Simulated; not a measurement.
**BiBr3 with Pb replacing Bi: gradients before and after relaxing the atoms**

Start: a supercell of BiBr3 (space group C2/m) built from a COD entry, with all atoms left at the host's positions.

```cif
data_Bi11PbBr36
_symmetry_space_group_name_H-M 'C2'
_symmetry_Int_Tables_number 5
_cell_length_a 21.7470
_cell_length_b 12.5280
_cell_length_c 13.6980
_cell_angle_alpha 90.000
_cell_angle_beta 110.680
_cell_angle_gamma 90.000
loop_
_atom_site_label
_atom_site_type_symbol
_atom_site_symmetry_multiplicity
_atom_site_Wyckoff_symbol
_atom_site_fract_x
_atom_site_fract_y
_atom_site_fract_z
Pb Pb 2 a 0.0000 0.8417 0.0000
Bi2 Bi 2 b 0.0000 0.8417 0.5000
Bi3 Bi 4 c 0.1667 0.3417 0.0000
Bi4 Bi 4 c 0.1667 0.3417 0.5000
Bi7 Bi 2 a 0.0000 0.4917 0.0000
Bi8 Bi 2 b 0.0000 0.4917 0.5000
Bi9 Bi 4 c 0.1667 0.9917 0.0000
Bi10 Bi 4 c 0.1667 0.9917 0.5000
Br13 Br 4 c 0.9080 0.1667 0.1010
Br14 Br 4 c 0.9080 0.1667 0.6010
Br15 Br 4 c 0.0747 0.6667 0.1010
Br16 Br 4 c 0.0747 0.6667 0.6010
Br17 Br 4 c 0.2413 0.1667 0.1010
Br18 Br 4 c 0.2413 0.1667 0.6010
Br25 Br 4 c 0.0937 0.3477 0.1320
Br26 Br 4 c 0.0937 0.3477 0.6320
Br27 Br 4 c 0.2603 0.8477 0.1320
Br28 Br 4 c 0.2603 0.8477 0.6320
Br29 Br 4 c 0.9270 0.8477 0.1320
Br30 Br 4 c 0.9270 0.8477 0.6320
Br37 Br 4 c 0.9063 0.9857 0.3680
Br38 Br 4 c 0.9063 0.9857 0.8680
Br39 Br 4 c 0.0730 0.4857 0.3680
Br40 Br 4 c 0.0730 0.4857 0.8680
Br41 Br 4 c 0.2397 0.9857 0.3680
Br42 Br 4 c 0.2397 0.9857 0.8680
```

One atom of each set is listed; the run and its k-mesh use a cell of 48 atoms with edges of 12.55, 12.53, 13.70 Å.

Method: Kohn–Sham DFT, PBE, plane waves and PAW, scalar-relativistic, 420 eV cutoff, Γ-centred 2×2×2 k-points, Fermi–Dirac smearing 0.01 eV, cell charge -1.

The largest force at the start is 1.7 eV/Å. Relaxing the ions at fixed cell moves them by 0.465 Å at most (atom 24, Br) and 0.267 Å rms.

```json
{"site": "Pb", "moved (Å)": "0.119", "first shell before": "6 Br at 2.79–2.84 Å", "first shell after": "6 Br at 3.03 Å", "V_zz before (10²¹ V/m²)": "-4.12", "η before": "0.89"}
{"site": "Bi2", "moved (Å)": "0.101", "first shell before": "6 Br at 2.79–2.84 Å", "first shell after": "6 Br at 2.89–2.90 Å", "V_zz before (10²¹ V/m²)": "-6.28", "η before": "0.01"}
{"site": "Bi3", "moved (Å)": "0.115", "first shell before": "6 Br at 2.79–2.84 Å", "first shell after": "6 Br at 2.85–2.92 Å", "V_zz before (10²¹ V/m²)": "-3.98", "η before": "0.11"}
{"site": "Bi4", "moved (Å)": "0.106", "first shell before": "6 Br at 2.79–2.84 Å", "first shell after": "6 Br at 2.88–2.90 Å", "V_zz before (10²¹ V/m²)": "-3.82", "η before": "0.39"}
{"site": "Bi7", "moved (Å)": "0.126", "first shell before": "6 Br at 2.79–2.84 Å", "first shell after": "6 Br at 2.82–2.96 Å", "V_zz before (10²¹ V/m²)": "5.42", "η before": "0.60"}
{"site": "Bi8", "moved (Å)": "0.104", "first shell before": "6 Br at 2.79–2.84 Å", "first shell after": "6 Br at 2.88–2.89 Å", "V_zz before (10²¹ V/m²)": "-4.83", "η before": "0.06"}
{"site": "Bi9", "moved (Å)": "0.099", "first shell before": "6 Br at 2.79–2.84 Å", "first shell after": "6 Br at 2.81–2.97 Å", "V_zz before (10²¹ V/m²)": "9.13", "η before": "0.71"}
{"site": "Bi10", "moved (Å)": "0.110", "first shell before": "6 Br at 2.79–2.84 Å", "first shell after": "6 Br at 2.88–2.89 Å", "V_zz before (10²¹ V/m²)": "-5.07", "η before": "0.30"}
{"site": "Br13", "moved (Å)": "0.418", "first shell before": "2 Bi at 2.79 Å, angle 104°", "first shell after": "2 Bi at 2.90–2.92 Å, angle 92°", "V_zz before (10²¹ V/m²)": "-22.4", "η before": "0.99"}
{"site": "Br14", "moved (Å)": "0.397", "first shell before": "2 Bi at 2.79 Å, angle 104°", "first shell after": "2 Bi at 2.89–2.90 Å, angle 92°", "V_zz before (10²¹ V/m²)": "22.8", "η before": "1.00"}
{"site": "Br15", "moved (Å)": "0.465", "first shell before": "1 Bi at 2.79 Å, 1 Pb at 2.79 Å, angle 104°", "first shell after": "1 Bi at 2.82 Å, 1 Pb at 3.03 Å, angle 90°", "V_zz before (10²¹ V/m²)": "24.5", "η before": "0.46"}
{"site": "Br16", "moved (Å)": "0.387", "first shell before": "2 Bi at 2.79 Å, angle 104°", "first shell after": "2 Bi at 2.89–2.90 Å, angle 92°", "V_zz before (10²¹ V/m²)": "-22.9", "η before": "1.00"}
{"site": "Br17", "moved (Å)": "0.397", "first shell before": "2 Bi at 2.79 Å, angle 104°", "first shell after": "2 Bi at 2.86–2.97 Å, angle 92°", "V_zz before (10²¹ V/m²)": "22.1", "η before": "0.97"}
{"site": "Br18", "moved (Å)": "0.385", "first shell before": "2 Bi at 2.79 Å, angle 104°", "first shell after": "2 Bi at 2.89 Å, angle 92°", "V_zz before (10²¹ V/m²)": "22.7", "η before": "0.98"}
{"site": "Br29", "moved (Å)": "0.311", "first shell before": "1 Pb at 2.80 Å, 1 Bi at 2.84 Å, angle 93°", "first shell after": "1 Bi at 2.81 Å, 1 Pb at 3.03 Å, angle 91°", "V_zz before (10²¹ V/m²)": "20.1", "η before": "0.74"}
```

Task: What are V_zz and η after the relaxation?

Result: 

```csv
site,V_zz after,η after,change of V_zz
Pb,3.19,0.22,–
Bi2,1.53,0.44,–
Bi3,1.04,0.34,–
Bi4,1.80,0.34,–
Bi7,4.92,0.16,-0.50
Bi8,1.63,0.08,–
Bi9,5.35,0.29,-3.78
Bi10,1.72,0.32,–
Br13,-24.3,0.07,-1.90
Br14,-25.6,0.04,–
Br15,22.6,0.93,-1.92
Br16,-25.4,0.06,-2.51
Br17,-24.5,0.38,–
Br18,-25.6,0.05,–
Br29,23.1,0.91,+2.98
```

The largest change of V_zz along a kept axis is on Bi9, from 9.13 to 5.35. The whole tensor moves most on Br15, by 16.16 along its most changed direction. In per cent, |V_zz| changes by -41 to -9 on Bi, -8 to +15 on Br (all sites that start above 0.5, bar those whose gradient vanishes or changes sign or whose main axis turns by over 40°). Where |V_zz| stays above 0.1 and the axes keep their order, η moves most on Br16, from 1.00 to 0.06. On Br14, Br18, Br17, Bi2, Bi10, Bi8, Pb, Bi3 and 1 more site the largest principal value lies along another axis in the second run, so the two V_zz can't be compared directly. The table leaves out 11 of the 26 sites, with |V_zz| up to 26.04; their tensors move by 7.14 at most along any direction. The statements above cover all sites. The host's own positions weren't relaxed first, so part of the change far from the defect can be the host's relaxation.

The defect repeats with the cell of 48 atoms, so it feels its images: sites between two images don't show the values beside a lone defect, and zeros or small values of η there can come from the images' arrangement. Bi and Br carry a gradient in the pure host already, so the values there aren't the defect's effect alone. A uniform background compensates the cell's charge. Spin–orbit coupling is left out, which by the program's warning shifts gradients at and beside heavy atoms such as Bi and Pb by some per cent, and by up to a factor of two.
Before: Forces reach 1.4 eV/Å even beyond 5.5 Å from the defect, so the host's positions may themselves be off equilibrium. The neighbours have not yet relaxed around the defect (largest force 1.7 eV/Å), so a real crystal will differ.
After: The relaxation keeps the site symmetry 2 of the start, so the impurity can move only along its axis; a start off the site could end lower.

Time and hardware: of two timed runs behind this (inputs of 48 atoms), the shorter needed 1.7 min of wall time and the longer 7.2 min, on 4 threads of Arm Neoverse V1. Launch command: `dft run input.yaml --threads 4 --pin off --max-ram 8192MiB --backend cpu --events-out ev --progress --plain --runs-dir out`. The machines were shared, and the program was a development build.
